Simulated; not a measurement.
**TlF**

Level of theory: DFT, r²SCAN, scalar-relativistic, no spin polarisation; plane waves to 500 eV with PAW datasets, Γ-centred 8×8×8 mesh, 0.05 eV Gaussian smearing. The datasets are the program's generated set soft_2.

```
CELL_PARAMETERS angstrom
0.00000 2.78448 2.78802
2.77703 0.00000 2.78802
2.77703 2.78448 0.00000
ATOMIC_POSITIONS crystal
Tl 0.00000 0.00000 0.00000
F 0.50000 0.50000 0.50000
```

The chain of runs began from a cell as deposited in COD, expanded in volume. The relaxation changed the space group from Fmmm to I4/mmm (read at 0.02 Å), so the results may not describe the measured structure. At a tolerance of 0.15 Å the relaxed cell reads as Fm-3m. The database's entry of this formula in the relaxed cell's space group, I4/mmm, not the entry of the start, has axes of 3.804 × 3.804 × 6.120 Å and 22.14 Å³/atom (1970), the relaxed one 3.940 × 3.940 × 5.554 Å and 21.56.

The cell above was scaled in volume, and shape and atoms were relaxed at each volume within its symmetry. Energies are counted from the cell above.

| V (Å³/atom) | ΔE (meV/atom) | P from the stress (GPa) |
| --- | --- | --- |
| 20.696 | 4.53 | 1.76 |
| 21.127 | 1.07 | 0.83 |
| 21.559 | 0.00 | 0.00 |
| 21.990 | 1.02 | -0.74 |
| 22.421 | 3.89 | -1.39 |
| 23.068 | 11.22 | -2.22 |

Question: Do the energies and the pressures agree? Compare −ΔE/ΔV between neighbouring points (1 meV/Å³ = 0.1602 GPa) with the mean of their pressures.

Answer: 
```tsv
interval (Å³/atom)	−ΔE/ΔV (GPa)	mean P (GPa)
20.70 to 21.13	1.3	1.3
21.13 to 21.56	0.4	0.4
21.56 to 21.99	-0.4	-0.4
21.99 to 22.42	-1.1	-1.1
22.42 to 23.07	-1.8	-1.8
```
They differ by 0.01 GPa at most.

Question: What do the two routes give for V0, B0 and B0′?

Answer: A third-order Birch–Murnaghan fit of the energies: V0 = 21.56 Å³/atom, B0 = 39 GPa, B0′ = 5.1. A polynomial of P in ln V, with B = −dP/d ln V at P = 0: V0 = 21.56 Å³/atom, B0 = 39 GPa, B0′ = 5.1.

B0·V0 = 39.0 GPa × 21.56 Å³ = 5.24 eV/atom sets the scale: near the minimum ΔE ≈ ½ B0 V0 x², with x = V/V0 − 1, and a pressure of 0.4 GPa squeezes the volume by about 1 %. At the ends of the curve: x = −4.0 % predicts 4.2 meV/atom and the run gives 4.5; x = +7.0 % predicts 12.9 meV/atom and the run gives 11.2. The curve is steeper than the parabola on the compressed side and flatter on the expanded side: the bulk modulus rises with pressure.

These numbers lack spin–orbit coupling.

Wall time of the runs with 2 atoms in the input, where recorded: r2SCAN fixed-volume relaxation (5 runs), 2.1 to 2.9 s each; r2SCAN single point, 6.4 s. They ran on 4 threads of AMD EPYC 9R45 (Zen 5). Launch command: `dft run input.yaml --threads 4 --pin off --max-ram 7168MiB --backend cpu --events-out ev --progress --plain --runs-dir out`. This isn't a like-for-like benchmark. The hosts were shared with other jobs. The program was a development build.
